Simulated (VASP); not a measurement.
# ZrH2 (Fm-3m) in VASP: notebook, part 2 of 2

VASP 6.6.1. Earlier steps stand in the parts before.

## Step 3: Relaxation of cell and atoms, PBE, target pressure 30 GPa, at which the enthalpy is minimised

File INCAR:

```
SYSTEM = ZrH2
PREC = Accurate ; ENCUT = 600
EDIFF = 1E-7 ; ISMEAR = -1
SIGMA = 0.05 ; LREAL = .False.
LASPH = .True. ; NELM = 80
ALGO = Fast ; ISIF = 3
LWAVE = .False. ; LCHARG = .False.
GGA = PE ; IBRION = 2
NSW = 40 ; EDIFFG = -0.005
PSTRESS = 300
```

File KPOINTS:

```
regular mesh
0
Gamma
  10 10 10
  0 0 0
```

File POSCAR:

```
ZrH2
1.0
    0.0000000000      2.4092250000      2.4092250000
    2.4092250000      0.0000000000      2.4092250000
    2.4092250000      2.4092250000      0.0000000000
Zr H
1 2
Direct
    0.0000000000      0.0000000000      0.0000000000
    0.2500000000      0.2500000000      0.2500000000
    0.7500000000      0.7500000000      0.7500000000
```

Potentials or basis: VASP PAW PBE potentials, release 64 (Zr_sv, H).

On the command line:

```
cat potpaw_PBE.64/Zr_sv/POTCAR potpaw_PBE.64/H/POTCAR > POTCAR
mpirun -np 1 vasp_std > vasp.out
```

OUTCAR:

```text
SYSTEM = ZrH2
   PREC = Accurate
   ENCUT = 600
   EDIFF = 1E-7
   ISMEAR = -1
   LREAL = .False.
   LASPH = .True.
   NELM = 80
   ISIF = 3
   GGA = PE
   IBRION = 2
   NSW = 40
   EDIFFG = -0.005
   PSTRESS = 300

 ion  position               nearest neighbor table
   1  0.000  0.000  0.000-   3 2.09   3 2.09   3 2.09   2 2.09   3 2.09   2 2.09   2 2.09   2 2.09

   2  0.250  0.250  0.250-   1 2.09   1 2.09   1 2.09   1 2.09
   3  0.750  0.750  0.750-   1 2.09   1 2.09   1 2.09   1 2.09

  LATTYP: Found a face centered cubic cell.
 ALAT       =     4.8184500000

  Lattice vectors:

 A1 = (   0.0000000000,   2.4092250000,   2.4092250000)
 A2 = (   2.4092250000,   0.0000000000,   2.4092250000)
 A3 = (   2.4092250000,   2.4092250000,   0.0000000000)

Analysis of symmetry for initial positions (statically):
=====================================================================
[... 188 lines left out ...]
      2     -18.6678      2.00000
      3     -18.6678      2.00000
      4     -18.6678      2.00000
      5      -1.2259      2.00000
      6       6.9620      2.00000
      7       8.0891      1.99688
      8       8.0891      1.99688
      9       8.0891      1.99688
     10      10.6283      0.00000
     11      10.6283      0.00000
[... 516 lines left out ...]
--------------------------------------- Ionic step        6  -------------------------------------------

 number of electron      14.0000000 magnetization

 Free energy of the ion-electron system (eV)
  ---------------------------------------------------
  ext. energy  EPLUGINS =         0.00000000
  ---------------------------------------------------
  free energy    TOTEN  =       -16.64796554 eV

  energy without entropy =      -16.63610388  energy(sigma->0) =      -16.64203471

 E-fermi :  10.2101     XC(G=0): -11.9048

 val. band max:       10.1866505868   @ k =  -0.1000   0.1000   0.0000
 cond. band min:      10.2207786431   @ k =   0.5000   0.1000   0.0000
 fundamental gap:      0.0341280563
 Fermi energy:        10.2101042658

 k-point     1 :       0.0000    0.0000    0.0000
  band No.  band energies     occupation
      1     -38.7127      2.00000
      2     -16.3065      2.00000
      3     -16.3065      2.00000
      4     -16.3065      2.00000
      5      -0.0673      2.00000
      6       8.6636      2.00000
      7       9.8317      1.99897
      8       9.8317      1.99897
      9       9.8317      1.99897
     10      12.9732      0.00000
     11      12.9732      0.00000
[... 356 lines left out ...]
  energy  without entropy=      -16.6361038795  energy(sigma->0) =      -16.64203471

  enthalpy is  TOTEN    =       -12.2235917481 eV   P V=        4.4243737919

 reached required accuracy - stopping structural energy minimisation
```

CONTCAR:

```text
ZrH2
   1.00000000000000
    -0.0000000000000000    2.2775629063378351    2.2775629063378351
     2.2775629063378351    0.0000000000000000    2.2775629063378351
     2.2775629063378351    2.2775629063378351    0.0000000000000000
  Zr              H
     1     2
Direct
     0.0000000000000000    0.0000000000000000    0.0000000000000000
     0.2500000000000000    0.2500000000000000    0.2500000000000000
     0.7500000000000000    0.7500000000000000    0.7500000000000000

  0.00000000E+00  0.00000000E+00  0.00000000E+00
  0.00000000E+00  0.00000000E+00  0.00000000E+00
  0.00000000E+00  0.00000000E+00  0.00000000E+00
```

It took 5.1 min on 1 thread of Intel Xeon Platinum 8259CL at 2.50GHz (Skylake/Cascade Lake), shared host; peak memory 0.19 GiB.

Results:

```yaml
Free_energy: -16.6480 eV
Relaxed_volume: 7.88 Å³/atom
Relaxed_cell: a = 3.221 Å, b = 3.221 Å, c = 3.221 Å, α = 60.00°, β = 60.00°, γ = 60.00°
Space_group_after_relaxing_to_0.05_Å: Fm-3m (No. 225)
Energy_change_on_relaxing_the_enthalpy_is_what_falls: +113.9 meV/atom
Ionic_steps: 6
Pressure_after_relaxing: 30.0 GPa
Band_gap_on_the_k_mesh: none (metal or under the smearing width)
```

Step by step:
```
step  energy change (eV)  largest force (eV/Å)  pressure (GPa)  volume (Å³)
   1              0.0000                0.0000           -0.75        27.97
   2              0.9688                0.0000           59.63        21.33
   3              0.3363                0.0000           29.70        23.66
   4              0.3515                0.0000           30.55        23.58
   5              0.3356                0.0000           29.67        23.66
   6              0.3418                0.0000           30.02        23.63
```

Final structure:
```
Zr H
1.0
     0.00000    2.27756    2.27756
     2.27756    0.00000    2.27756
     2.27756    2.27756    0.00000
Zr H
1 2
Direct
  0.00000 0.00000 0.00000
  0.25000 0.25000 0.25000
  0.75000 0.75000 0.75000
```

Caveat: the cell is relaxed towards a set pressure, so the enthalpy falls and the energy may rise; the volume moved by over 15 % at a fixed basis, so the end points are rough.

## Step 4: Single point, PBE

File INCAR:

```
SYSTEM = ZrH2
PREC = Accurate
ENCUT = 500
EDIFF = 1E-6
ISMEAR = 0
SIGMA = 0.02
LREAL = .False.
LASPH = .True.
NELM = 80
ALGO = Normal
ISIF = 2
LWAVE = .False.
LCHARG = .False.
GGA = PE
```

File KPOINTS:

```
Automatic mesh
0
Gamma
  5 5 5
  0 0 0
```

POSCAR is that of step 3.

Potentials or basis: VASP PAW PBE potentials, release 64 (Zr_sv_GW, H_GW).

On the command line:

```
cat potpaw_PBE.64/Zr_sv_GW/POTCAR potpaw_PBE.64/H_GW/POTCAR > POTCAR
mpirun -np 1 vasp_std > vasp.out
```

OUTCAR:

```text
SYSTEM = ZrH2
   PREC = Accurate
   ENCUT = 500
   EDIFF = 1E-6
   ISMEAR = 0
   LREAL = .False.
   LASPH = .True.
   NELM = 80
   ISIF = 2
   GGA = PE

 ion  position               nearest neighbor table
   1  0.000  0.000  0.000-
   2  0.250  0.250  0.250-
   3  0.750  0.750  0.750-

  LATTYP: Found a face centered cubic cell.
 ALAT       =     4.8184500000

  Lattice vectors:

 A1 = (   0.0000000000,   2.4092250000,   2.4092250000)
 A2 = (   2.4092250000,   0.0000000000,   2.4092250000)
 A3 = (   2.4092250000,   2.4092250000,   0.0000000000)

Analysis of symmetry for initial positions (statically):
=====================================================================
 Subroutine PRICEL returns:
 Original cell was already a primitive cell.

 Routine SETGRP: Setting up the symmetry group for a
 face centered cubic supercell.

 Subroutine GETGRP returns: Found 48 space group operations
 (whereof 48 operations were pure point group operations)
 out of a pool of 48 trial point group operations.

The static configuration has the point symmetry O_h .

Analysis of symmetry for dynamics (positions and initial velocities):
[... 160 lines left out ...]
      4     -18.7716      2.00000
      5      -1.3289      2.00000
      6       6.8715      2.00000
      7       7.9852      2.00000
      8       7.9852      2.00000
      9       7.9852      2.00000
     10      10.5243      0.00000
     11      10.5243      0.00000
[... 113 lines left out ...]
 k-point    10 :      -0.4000    0.4000    0.2000
  band No.  band energies     occupation
      1     -40.9162      2.00000
      2     -19.2640      2.00000
      3     -19.1045      2.00000
      4     -18.9488      2.00000
      5       2.4565      2.00000
      6       2.5008      2.00000
      7       6.2641      2.00000
      8       9.6565      0.00000
      9      11.1989      0.00000
     10      12.8114      0.00000
     11      14.8903      0.00000

------------------------ aborting loop because EDIFF is reached ----------------------------------------

  FORCE on cell =-STRESS in cart. coord.  units (eV):
  Direction    XX          YY          ZZ          XY          YZ          ZX
  --------------------------------------------------------------------------------------
  -------------------------------------------------------------------------------------
  Total       -0.3859931     -0.3859931     -0.3859931      0.0000000      0.0000000     -0.0000000
  in kB      -22.1120028    -22.1120028    -22.1120028      0.0000000      0.0000000     -0.0000000
  external PRESSURE =     -22.1120028 kB  Pullay stress =       0.0000000 kB

 VOLUME and BASIS-vectors are now :
 -----------------------------------------------------------------------------
  energy-cutoff  :      500.00
  volume of cell :       27.97
      direct lattice vectors                 reciprocal lattice vectors
     0.000000000  2.409225000  2.409225000    -0.207535618  0.207535618  0.207535618
     2.409225000  0.000000000  2.409225000     0.207535618 -0.207535618  0.207535618
     2.409225000  2.409225000  0.000000000     0.207535618  0.207535618 -0.207535618

 POSITION                                       TOTAL-FORCE (eV/Angst)
 -----------------------------------------------------------------------------------
      0.00000      0.00000      0.00000        -0.000000      0.000000     -0.000000
      1.20461      1.20461      1.20461         0.000000     -0.000000      0.000000
      3.61384      3.61384      3.61384         0.000000      0.000000     -0.000000
 -----------------------------------------------------------------------------------
    total drift:                               -0.000000     -0.000000      0.000000

  FREE ENERGIE OF THE ION-ELECTRON SYSTEM (eV)
  ---------------------------------------------------
  free  energy   TOTEN  =       -18.7391344715 eV

  energy  without entropy=      -18.7379839974  energy(sigma->0) =      -18.73855923
```

Run time: 9.2 s. Hardware: 1 thread of Intel Xeon 6975P-C (Granite Rapids), shared host; peak memory 0.16 GiB.

Results:

```yaml
Free_energy: -18.7391 eV
Pressure: -2.2 GPa
Band_gap_on_the_k_mesh: none (metal or under the smearing width)
```

Caveat: the k mesh is coarse (spacing up to 0.45 Å⁻¹), so the values aren't converged.

## Step 5: Summary

```tsv
task	potentials or basis	cell	k mesh	cutoff (eV)	smearing	target pressure	mesh quality	gap on the mesh (eV)	pressure (GPa)
relaxation of cell and atoms	VASP PAW PBE potentials, release 64 (Zr_sv, H)	relaxed to 20 GPa	10 × 10 × 10	600	fermi-dirac 0.05 eV	20 GPa	not flagged	none	20.0
relaxation of cell and atoms	VASP PAW PBE potentials, release 64 (Zr_sv, H)	relaxed to 30 GPa	10 × 10 × 10	600	fermi-dirac 0.05 eV	30 GPa	not flagged	none	30.0
single point	VASP PAW PBE potentials, release 64 (Zr_sv_GW, H_GW)	as given	5 × 5 × 5	500	gaussian 0.02 eV	-	coarse	none	-2.2
```

Alike in all rows: level PBE; no spin polarisation.

Caveats: some runs use coarse meshes; the cell is relaxed towards a set pressure, so the enthalpy falls and the energy may rise (some runs); the volume moved by over 15 % at a fixed basis, so the end points are rough (some runs).

Total energies depend on the potentials used, so only differences within one code and one set of settings carry meaning.
